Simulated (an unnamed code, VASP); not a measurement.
## SnO: VASP beside the unnamed code

Wanted: the spread between two codes on one cell, functional and k mesh. Of the first pair: The structure shown is frame 20 of the unnamed code's trajectory.

Method: plane waves, with VASP 6.6.1 beside it; LDA, in the unnamed code.

**1. Set-up**

The cell holds 16 atoms: 8 Sn and 8 O. Its edges and angles: a = 6.710 Å, b = 7.828 Å, c = 7.828 Å, α = 92.9°, β = 115.4°, γ = 115.4°. It derives from SnO. As first built, before any earlier steps moved the atoms or strained the cell (in the runner's words): kind md; temperature_k 600.

**2. The unnamed code: dynamics, LDA**

The unnamed code runs on its default PAW (the set named soft_2) files.

One frame of this run of dynamics is then solved in both programs, so the motion causes no difference.

File input.yaml:

```yaml
crystal:
  lattice:
    - [6.71001, 0.0, 0.0]
    - [-3.355005, -5.674104, -4.22197]
    - [-3.355005, 5.674104, -4.22197]
  atoms:
    - { symbol: Sn, position: [0.243428, 0.1093825, 0.8774735] }
    - { symbol: Sn, position: [0.743428, 0.1093825, 0.8774735] }
    - { symbol: Sn, position: [0.243428, 0.6093825, 0.3774735] }
    - { symbol: Sn, position: [0.743428, 0.6093825, 0.3774735] }
    - { symbol: Sn, position: [0.743428, 0.1274735, 0.3593825] }
    - { symbol: Sn, position: [0.243428, 0.1274735, 0.3593825] }
    - { symbol: Sn, position: [0.743428, 0.6274735, 0.8593825] }
    - { symbol: Sn, position: [0.243428, 0.6274735, 0.8593825] }
    - { symbol: O, position: [0.1315715, 0.3271965, 0.4359465] }
    - { symbol: O, position: [0.6315715, 0.3271965, 0.4359465] }
    - { symbol: O, position: [0.1315715, 0.8271965, 0.9359465] }
    - { symbol: O, position: [0.6315715, 0.8271965, 0.9359465] }
    - { symbol: O, position: [0.6315715, 0.6859465, 0.5771965] }
    - { symbol: O, position: [0.1315715, 0.6859465, 0.5771965] }
    - { symbol: O, position: [0.6315715, 0.1859465, 0.0771965] }
    - { symbol: O, position: [0.1315715, 0.1859465, 0.0771965] }
kpoints:
  mp_grid: { grid: [4, 4, 4] }
scf:
  occupations: { method: fermi_dirac, width: 0.02 }
  n_extra_bands: 13
hamiltonian:
  xc: lda
  pseudopotentials: { kind: paw }
output:
  forces: true
md:
  timestep: 1.0
  n_steps: 60
  ensemble: nvt_langevin
  temperature: 600
  seed: 4
```

Command:

```console
> dft run input.yaml --threads 2 --pin off --max-ram 6144MiB --backend cpu --events-out ev --progress --plain --runs-dir out
```

Numbers of over 12 decimals in the logs are rounded to 6 here.

The log of the run:

```text
Warning: md: disabling space-group detection — thermal motion breaks the input geometry's symmetry, so no spatial operation reduces the k-mesh or symmetrises the density; time reversal is kept, so that k and −k are solved as one point where they differ and the mesh holds both, and exact exchange and, on two spinor components, a DFT+U term hold to it where the run has them: on two components no moment then forms, and  [...]
scf.n_extra_bands = 13 over 80 filled bands (N_el = 160.0): the run solves 93 bands
Engine: dft, aarch64-unknown-linux-gnu
Pseudopotentials: kind: paw
Pseudopotential: Sn, paw, valence charge 14, recommended cutoff 420 eV (normal), Sn.paw
Pseudopotential: O, paw, valence charge 6, recommended cutoff 420 eV (normal), O.paw
Functional definition: SPW92
  exchange = slater_x
  correlation = pw_c
Crystal: 16 atoms, lattice volume = 321.489 Å³
Basis set: ecut = 420 eV, 6255 PW (Γ)
Bands: 93, of which v1, the nominal top of the filled ones, is band 80 counted from 1 (79 counted from 0)
Symmetry: 1 space group operations
k-points: 36 of 64 (time reversal used)
Non-local potential: Sn, projectors of the file, l = 0: 2, l = 1: 2, l = 2: 2, l = 3: 2
Non-local potential: O, projectors of the file, l = 0: 2, l = 1: 2, l = 2: 1
PAW form: soft (Blöchl's): semilocal exchange-correlation on the pseudo side does not see the compensation charge
PAW frozen core: Sn, regenerated for the run's functional, and the local potential with it (the file was generated under x = pbe(κ = 0.804, μ = 0.219515), c = pbe(β = 0.066725))
PAW frozen core: O, regenerated for the run's functional, and the local potential with it (the file was generated under x = pbe(κ = 0.804, μ = 0.219515), c = pbe(β = 0.066725))
PAW one-centre angular grid: Sn, 590 points (default); XC on 64 Gauss nodes
PAW one-centre angular grid: O, 110 points (default); XC on 64 Gauss nodes
Initial density: superposition of atomic densities (neutral atoms: chi_scale 0, normalization atom), corrected by the library's trained network
Initial wavefunctions: pseudopotential atomic-orbital guess
Functional: x = slater, c = lda
SCF iter   1: F=—  HF=-51477.242887 eV  |F-HF|=—  |Δ(HF+E_count)|=         —  Δρ=1.53e-2  dr2=7.23e-1  ethr=1.77e-3  ⟨swp⟩=6.6  Hψ=12605  notcnv=0  defer=8
preconditioner: auto → Resta (q_TF=auto, 2.429 Å⁻¹)  ε∞=3.4  [insulator: Δε(μ)=1.411 eV  Ē_g=17.029 eV  σ=0.020 eV  W_gap=1.00  n_scr=80 (ndim 8)  ℏωp=26.2 eV  f_vac=0.007  D(μ)=0.00/eV (n_scr^D=0)  ε∞_Penn≈3.4]
SCF iter   2: F=—  HF=-51477.089936 eV  |F-HF|=—  |Δ(HF+E_count)|=   1.53e-1  Δρ=3.88e-3  dr2=4.33e-2  ethr=4.52e-4  ⟨swp⟩=2.0  Hψ=4722  notcnv=0  defer=200
SCF iter   3: F=—  HF=-51477.080519 eV  |F-HF|=—  |Δ(HF+E_count)|=   9.42e-3  Δρ=1.18e-3  dr2=2.52e-3  ethr=2.71e-5  ⟨swp⟩=2.0  Hψ=4557  notcnv=0  defer=200
SCF iter   4: F=—  HF=-51477.079688 eV  |F-HF|=—  |Δ(HF+E_count)|=   8.31e-4  Δρ=1.02e-4  dr2=3.23e-5  ethr=1.58e-6  ⟨swp⟩=2.0  Hψ=4507  notcnv=0  defer=200
SCF iter   5: F=—  HF=-51477.079653 eV  |F-HF|=—  |Δ(HF+E_count)|=   3.49e-5  Δρ=3.41e-5  dr2=3.66e-6  ethr=2.02e-8  ⟨swp⟩=2.0  Hψ=6028  notcnv=0  defer=200
SCF iter   6: F=—  HF=-51477.079840 eV  |F-HF|=—  |Δ(HF+E_count)|=   1.87e-4  Δρ=6.34e-6  dr2=1.67e-7  ethr=2.29e-9  ⟨swp⟩=3.0  Hψ=5740  notcnv=0  defer=200
SCF iter   7: F=-51477.079840 eV  HF=-51477.079840 eV  |F-HF|=4.25e-9  |Δ(HF+E_count)|=   8.11e-9  Δρ=1.78e-6  dr2=1.09e-8  ethr=1.00e-11  ⟨swp⟩=5.0  Hψ=12721  notcnv=0
SCF 1 converged in 7 iterations: F = -51477.079840 eV  dr2 = 1.09e-8
  greatest PAW one-centre occupation: 0.994 electrons in one spin orbital (limit 2), on the Sn atom at site 4 (counted from 0), in its partial waves of l = 2
md step     0: t =     0.00 fs  T =     0.0 K  F+E_penalty+E_count = -51477.07984025 eV  E_kin = 0.000000 eV  (7 SCF iters)
[...]
md step    55: t =    55.00 fs  T =   334.6 K  F+E_penalty+E_count = -51476.94682587 eV  E_kin = 0.692109 eV  (6 SCF iters)
[...]
md step    56: t =    56.00 fs  T =   365.9 K  F+E_penalty+E_count = -51476.92955704 eV  E_kin = 0.756766 eV  (5 SCF iters)
[...]
md step    57: t =    57.00 fs  T =   380.7 K  F+E_penalty+E_count = -51476.90956817 eV  E_kin = 0.787424 eV  (5 SCF iters)
[...]
md step    58: t =    58.00 fs  T =   387.0 K  F+E_penalty+E_count = -51476.88639170 eV  E_kin = 0.800297 eV  (5 SCF iters)
[...]
md step    59: t =    59.00 fs  T =   363.9 K  F+E_penalty+E_count = -51476.86368210 eV  E_kin = 0.752636 eV  (5 SCF iters)
[...]
md step    60: t =    60.00 fs  T =   371.9 K  F+E_penalty+E_count = -51476.84192662 eV  E_kin = 0.769238 eV  (7 SCF iters)
SCF converged after 7 iterations
Free energy (F): -51476.841927 eV
Harris-Foulkes:  -51476.841927 eV  (|F-HF|=4.95e-9)
Internal energy: -51476.841927 eV  (E = F + TS)
E sigma→0 (E₀):  -51476.841927 eV
Fermi energy:    7.856509 eV
--- Per-component energies (eV) ---
  E_band       = -1077.515717
  E_kinetic    = 2893.657434
  E_local      = -12712.139875  (includes V_loc(G=0)·N_el)
  E_nonlocal   = 179.114722
  E_hartree    = 6612.492283
  E_xc         = -3609.010813
  E_vxc        = -1530.210717  (∫ρ·V_xc dr)
  E_paw        = -33135.249304  (= ΣΔE_a)
  E_vpaw       = -3132.939333  (= ΣTr[D̂ρ^β])
  E_aug_tail   = 0.019739  (compensation charges beyond the density's cutoff)
  E_ewald      = -11709.900671
  E_core_change = 4.174558  (= ΣΔE_core)
  E_smearing   = -0.000000  (= −TS)
  E_closure    = 0.000000  (closes the sum)
  Σ components = -51476.841927   (vs F -51476.841927, Δ=0.00e0)
--- Forces (eV/Å), atoms counted from 1 ---
  atom   1  Sn    -0.02272211    -0.24870082     0.09198428
  atom   2  Sn     0.05036243    -0.38972018    -0.36251069
  atom   3  Sn    -0.35158943    -0.57231568     0.15912421
  atom   4  Sn    -0.74363271    -0.45491633     0.85021050
  atom   5  Sn    -0.59653720     0.73925168     0.32008602
  atom   6  Sn     0.00425059     0.20711544     0.34839688
  atom   7  Sn    -0.82655693     0.05953839     0.13283315
  atom   8  Sn     0.55172826     1.13055860     0.13899081
  atom   9  O      0.36105323     0.01121543    -0.15149316
  atom  10  O      0.53700918    -0.73878739    -0.59597365
  atom  11  O     -0.33062078    -0.97153617    -0.73038228
  atom  12  O      0.52071074     0.23649838     0.21299436
  atom  13  O      0.76687359     0.85245971    -0.62065364
  atom  14  O      0.18555816    -0.28944908    -0.26409932
  atom  15  O      0.06673981     0.06796689     0.05084074
  atom  16  O     -0.17265155     0.36083057     0.41965456
  max |Σ_I F_I| component: 2.47e-5 eV/Å
--- MD trajectory: 60 steps, t = 0.0 → 60.0 fs ---
  final state: T = 371.9 K   F+E_penalty+E_count = -51476.84192662 eV   E_kin = 0.769238 eV
```

The job ended after 39 min (2 threads of Arm Neoverse V1, shared host; peak memory 1.5 GiB).

**3. VASP: single point, LDA, pair 1**

The same cell, functional (in two slightly different forms), mesh and smearing now go to VASP, with its own data sets.

Lines of VASP's logs that name or quote its potential files are left out.

File INCAR:

```
SYSTEM = SnO
PREC = Accurate
ENCUT = 520
EDIFF = 1E-06
NELM = 120
ISMEAR = -1
SIGMA = 0.02
LREAL = .FALSE.
ALGO = Normal
GGA = PW92
NBANDS = 99
LORBIT = 11
LWAVE = .FALSE.
LCHARG = .FALSE.
ISIF = 2
LASPH = .TRUE.
GGA_COMPAT = .FALSE.
EFERMI = MIDGAP
KPAR = 4
```

File POSCAR:

```
SnO
1.0
    6.7100100000      0.0000000000      0.0000000000
   -3.3550050000     -5.6741040000     -4.2219700000
   -3.3550050000      5.6741040000     -4.2219700000
Sn O
8 8
Direct
    0.2399819909      0.1042114648      0.8767836630
    0.7430370816      0.1105257220      0.8756579790
    0.2408861258      0.6095860589      0.3760808218
    0.7441198803      0.6076491395      0.3821857007
    0.7428082215      0.1307562407      0.3561520036
    0.2403117264      0.1274472851      0.3568339865
    0.7453051119      0.6295617290      0.8580926125
    0.2441509606      0.6317101929      0.8605237642
    0.1311677953      0.3286649581      0.4312651219
    0.6256841361      0.3269049324      0.4290646742
    0.1308344835      0.8310855959      0.9359388027
    0.6300454819      0.8206033837      0.9255184504
    0.6408992571      0.6931212358      0.5821246802
    0.1367533295      0.6780357110      0.5828384781
    0.6369602526      0.1860490818      0.0736884341
    0.1338409688      0.1824681121      0.0842263457
```

File KPOINTS:

```
Automatic mesh
0
Gamma
4 4 4
0 0 0
```

Potentials, in the order of the species: Sn_d and O (LDA family, release 64).

Command:

```console
> mpirun -np 4 vasp_std
```

The log of the run:

```text
[banner, memory and clock lines left out]
running    4 mpi-ranks, on    1 nodes
 distrk:  each k-point on    1 cores,    4 groups
 distr:  one band on    1 cores,    1 groups

 POSCAR found type information on POSCAR SnO
 POSCAR found :  2 types and      16 ions
|                                                                             |
|               ----> ADVICE to this user running VASP <----                  |
|                                                                             |
|     You enforced a specific xc type in the INCAR file but a different       |
|     [... a line on the potential file left out ...]
|     I HOPE YOU KNOW WHAT YOU ARE DOING!                                     |
|                                                                             |

 LDA part: xc-table for (Slater(with rela. corr.)+PW92), standard interpolation
 POSCAR, INCAR and KPOINTS ok, starting setup
 FFT: planning ... GRIDC
 FFT: planning ... GRID_SOFT
 FFT: planning ... GRID
 WAVECAR not read
 entering main loop
       N       E                     dE             d eps       ncg     rms          rms(c)
DAV:   1     0.245525734699E+04    0.24553E+04   -0.70905E+04  7960   0.239E+03
DAV:   2     0.491927074805E+03   -0.19633E+04   -0.18778E+04  7160   0.748E+02
DAV:   3    -0.441915949969E+02   -0.53612E+03   -0.50200E+03  7782   0.282E+02
DAV:   4    -0.113394103517E+03   -0.69203E+02   -0.67645E+02  8408   0.102E+02
DAV:   5    -0.116324451090E+03   -0.29303E+01   -0.29091E+01  8090   0.217E+01    0.229E+01
DAV:   6    -0.100927260265E+03    0.15397E+02   -0.62591E+01 10830   0.535E+01    0.998E+00
DAV:   7    -0.101031056899E+03   -0.10380E+00   -0.10763E+01  7872   0.107E+01    0.545E+00
DAV:   8    -0.100862341829E+03    0.16872E+00   -0.23501E+00 10509   0.616E+00    0.197E+00
DAV:   9    -0.100751513963E+03    0.11083E+00   -0.40057E-01 10048   0.416E+00    0.503E-01
DAV:  10    -0.100757251439E+03   -0.57375E-02   -0.64490E-02  8525   0.140E+00    0.289E-01
DAV:  11    -0.100756301594E+03    0.94984E-03   -0.62649E-03  9392   0.515E-01    0.107E-01
DAV:  12    -0.100756351886E+03   -0.50291E-04   -0.22219E-03  9669   0.167E-01    0.689E-02
DAV:  13    -0.100756332559E+03    0.19326E-04   -0.14183E-04  8872   0.771E-02    0.524E-02
DAV:  14    -0.100756319687E+03    0.12872E-04   -0.32033E-05  9437   0.384E-02    0.263E-02
DAV:  15    -0.100756314655E+03    0.50320E-05   -0.18908E-05  9800   0.258E-02    0.766E-03
DAV:  16    -0.100756314628E+03    0.27059E-07   -0.19308E-06  4808   0.123E-02
   1 F= -.10075631E+03 E0= -.10075631E+03  d E =-.676954E-17
```

From OUTCAR (step 3):

```text
ion  position               nearest neighbor table
   1  0.240  0.104  0.877-  11 2.09  16 2.19  15 2.19   2 3.35   2 3.36   8 3.71   7 3.71   5 3.74
                             6 3.75
   2  0.743  0.111  0.876-  15 2.11  12 2.18  16 2.20   1 3.35   1 3.36   5 3.76
   3  0.241  0.610  0.376-   9 2.13  14 2.14  13 2.22   4 3.35   4 3.36   5 3.74
   4  0.744  0.608  0.382-  10 2.10  13 2.14  14 2.20   3 3.35   3 3.36   7 3.72   5 3.72   8 3.73
                             6 3.75
   5  0.743  0.131  0.356-  15 2.14  10 2.15   9 2.16   6 3.35   6 3.36   4 3.72   1 3.74   3 3.74
                             2 3.76
   6  0.240  0.127  0.357-  16 2.07   9 2.15  10 2.15   5 3.35   5 3.36   4 3.75   1 3.75
   7  0.745  0.630  0.858-  12 2.09  13 2.13  11 2.15   8 3.33   8 3.38   1 3.71   4 3.72
   8  0.244  0.632  0.861-  14 2.08  12 2.16  11 2.16   7 3.33   7 3.38   1 3.71   4 3.73
   9  0.131  0.329  0.431-   3 2.13   6 2.15   5 2.16
  10  0.626  0.327  0.429-   4 2.10   5 2.15   6 2.15
  11  0.131  0.831  0.936-   1 2.09   7 2.15   8 2.16
  12  0.630  0.821  0.926-   7 2.09   8 2.16   2 2.18
  13  0.641  0.693  0.582-   7 2.13   4 2.14   3 2.22
  14  0.137  0.678  0.583-   8 2.08   3 2.14   4 2.20
  15  0.637  0.186  0.074-   2 2.11   5 2.14   1 2.19
  16  0.134  0.182  0.084-   6 2.07   1 2.19   2 2.20

  LATTYP: Found a body centered orthorhombic cell.
 ALAT       =     6.7100100000
 B/A-ratio  =     1.2584094510
 C/A-ratio  =     1.6912356315

 Subroutine GETGRP returns: Found  1 space group operations
 (whereof  1 operations were pure point group operations)

The static configuration has the point symmetry C_1 .

 Found     36 irreducible k-points:

   k-points           NKPTS =     36   k-points in BZ     NKDIM =     36   number of bands    NBANDS=     99

   dimension x,y,z NGX =    50 NGY =   60 NGZ =   60
   dimension x,y,z NGXF=   100 NGYF=  120 NGZF=  120

   ENCUT  =  520.0 eV  38.22 Ry    6.18 a.u.  12.48 14.55 14.55*2*pi/ulx,y,z

   NELECT =     160.0000    total number of electrons

 k-points in reciprocal lattice and weights: Automatic mesh
   0.00000000  0.00000000  0.00000000       0.016
   0.25000000  0.00000000  0.00000000       0.031
   0.25000000 -0.25000000 -0.25000000       0.031
   0.50000000  0.00000000  0.00000000       0.016
   0.50000000  0.50000000  0.50000000       0.016
   0.00000000  0.25000000  0.00000000       0.031
   0.00000000  0.00000000  0.25000000       0.031
   0.25000000  0.25000000  0.00000000       0.031
   0.25000000  0.50000000 -0.25000000       0.031
[...]
0.50000000 -0.25000000  0.25000000       0.031
   0.00000000  0.50000000  0.50000000       0.016

 average (electrostatic) potential at core
       1-101.4645       2-101.4662       3-101.4738       4-101.4172       5-101.4640
       6-101.3588       7-101.3291       8-101.4009       9 -71.3961      10 -71.4664
      11 -71.4953      12 -71.3839      13 -71.3493      14 -71.4426      15 -71.4628
      16 -71.3627

 E-fermi :   5.3177

 k-point     1 :       0.0000    0.0000    0.0000
  band No.  band energies     occupation
    ...
     76       3.4667      2.00000
     77       3.5504      2.00000
     78       3.6092      2.00000
     79       3.6766      2.00000
     80       4.5802      2.00000
     81       6.3694      0.00000
     82       6.4198      0.00000
     83       6.4312      0.00000
     84       6.4695      0.00000
     85       6.5899      0.00000
    ...

 k-point     2 :       0.2500    0.0000    0.0000
  band No.  band energies     occupation
    ...
     76       3.2743      2.00000
     77       3.3787      2.00000
     78       3.6629      2.00000
     79       3.8725      2.00000
     80       4.3440      2.00000
     81       6.1059      0.00000
     82       6.4774      0.00000
     83       7.0283      0.00000
     84       7.1191      0.00000
     85       7.3721      0.00000
    ...

 k-point     3 :       0.2500   -0.2500   -0.2500
  band No.  band energies     occupation
    ...
     76       3.2693      2.00000
     77       3.3895      2.00000
     78       3.6423      2.00000
     79       3.8634      2.00000
     80       4.3394      2.00000
     81       6.1301      0.00000
     82       6.4873      0.00000
     83       7.0366      0.00000
     84       7.1199      0.00000
     85       7.3868      0.00000
    ...

  Total      -10.9287054     -6.0838530     -7.4997882      0.0327498      0.0077891      0.8140356
  in kB      -54.4645230    -30.3196160    -37.3761002      0.1632126      0.0388181      4.0568445
  external PRESSURE =     -40.7200797 kB  Pullay stress =       0.0000000 kB

  energy-cutoff  :      520.00
  volume of cell :      321.49
      direct lattice vectors                 reciprocal lattice vectors
     6.710010000  0.000000000  0.000000000     0.149031074  0.000000000 -0.118428127
    -3.355005000 -5.674104000 -4.221970000     0.000000000 -0.088119640 -0.118428127
    -3.355005000  5.674104000 -4.221970000     0.000000000  0.088119640 -0.118428127

 POSITION                                       TOTAL-FORCE (eV/Angst)
 -----------------------------------------------------------------------------------
     -1.68096      4.38366     -4.14173        -0.121113      0.257198     -0.507058
      1.67714      4.34144     -4.16364         0.389503      0.686318     -0.136742
     -1.69057     -1.32493     -4.16146         0.227837      0.657206     -0.389570
      1.67215     -1.27930     -4.17905         0.083555      0.224333     -0.314066
      3.35067      1.27892     -2.05571         0.099176     -0.455121     -0.175234
     -0.01227      1.30156     -2.04462        -0.007436     -0.154167     -0.302001
      0.00992      1.29671     -6.28083         0.049726     -0.295306      0.045793
     -3.36820      1.29831     -6.30017         0.211684     -0.018574     -0.186386
     -1.66943      0.58216     -3.20840        -0.063025     -0.079518      0.167665
      1.66207      0.57966     -3.19168         0.103707      0.053715      0.152668
     -5.05047      0.59495     -7.46032         0.229072      0.013440      0.190152
     -1.63064      0.59530     -7.37207        -0.423871     -0.334793     -0.286375
      0.02198     -0.62981     -5.38405        -0.082281      0.011083      0.545049
     -3.31262     -0.54016     -5.32337        -0.339493     -0.333299      0.350489
      3.40259     -0.63755     -1.09660        -0.308078      0.261491      0.216320
      0.00331     -0.55743     -1.12598        -0.048964     -0.494005      0.629296
 -----------------------------------------------------------------------------------
    total drift:                                0.000688     -0.000944     -0.002520

  FREE ENERGIE OF THE ION-ELECTRON SYSTEM (eV)
  ---------------------------------------------------
  free  energy   TOTEN  =      -100.7563146281 eV

  energy  without entropy=     -100.7563146281  energy(sigma->0) =     -100.75631463

 total charge
# of ion       s       p       d       tot
------------------------------------------
    1        1.285   0.817  10.065  12.167
    2        1.287   0.805  10.061  12.153
    3        1.288   0.802  10.060  12.151
    4        1.280   0.829  10.068  12.177
    5        1.284   0.816  10.065  12.165
    6        1.270   0.854  10.079  12.203
    7        1.270   0.858  10.080  12.208
    8        1.276   0.841  10.075  12.192
    9        1.563   3.398   0.000   4.962
   10        1.564   3.406   0.000   4.970
   11        1.564   3.409   0.000   4.974
   12        1.563   3.404   0.000   4.967
   13        1.565   3.389   0.000   4.953
   14        1.563   3.406   0.000   4.969
   15        1.564   3.396   0.000   4.961
   16        1.563   3.398   0.000   4.962
--------------------------------------------------
tot         22.752  33.828  80.551 137.131

[... 3 further parts left out ...]
```

The run ends at a pressure of -4.07 GPa, with forces up to 0.80 eV/Å.

**4. Differences**

Known differences besides the potentials themselves: the cutoff is 420 eV in the unnamed code and 520 eV in VASP; VASP's log shows a relativistic correction to its local exchange, the unnamed code's none. Total energies have different zeros and are not compared.

Forces on 10 of the 16 atoms, those with the largest forces and the largest differences (eV/Å; atoms numbered as in POSCAR):

| atom | unnamed code x, y, z | VASP x, y, z |
| --- | --- | --- |
| Sn1 | -0.119, 0.345, -0.522 | -0.121, 0.257, -0.507 |
| Sn2 | 0.378, 0.763, -0.165 | 0.390, 0.686, -0.137 |
| Sn3 | 0.222, 0.739, -0.410 | 0.228, 0.657, -0.390 |
| Sn5 | 0.099, -0.536, -0.199 | 0.099, -0.455, -0.175 |
| Sn6 | -0.008, -0.247, -0.320 | -0.007, -0.154, -0.302 |
| Sn7 | 0.042, -0.382, 0.017 | 0.050, -0.295, 0.046 |
| Sn8 | 0.214, -0.108, -0.204 | 0.212, -0.019, -0.186 |
| O12 | -0.417, -0.320, -0.257 | -0.424, -0.335, -0.286 |
| O14 | -0.335, -0.331, 0.367 | -0.339, -0.333, 0.350 |
| O16 | -0.048, -0.487, 0.643 | -0.049, -0.494, 0.629 |

The forces differ by 37 meV/Å r.m.s., which is 12.4 % of the r.m.s. force of 0.301 eV/Å (both taken over all components).

(Continued in part 2 of 2.)

[Lines on the potential files, build, host, timing and source positions are cut from VASP's logs without a mark.]

[Logs are printed without paths, hosts, clocks, repeated set-up lines and the standing remarks that a program may print on its own settings, such as how far it seeks lower states.]

[Hosts, paths, dates, database ids (printed as entryN), source tags and the programs' standing remarks are cut or masked in the printed files.]

[VASP runs that did not converge can be left out without a line of their own.]
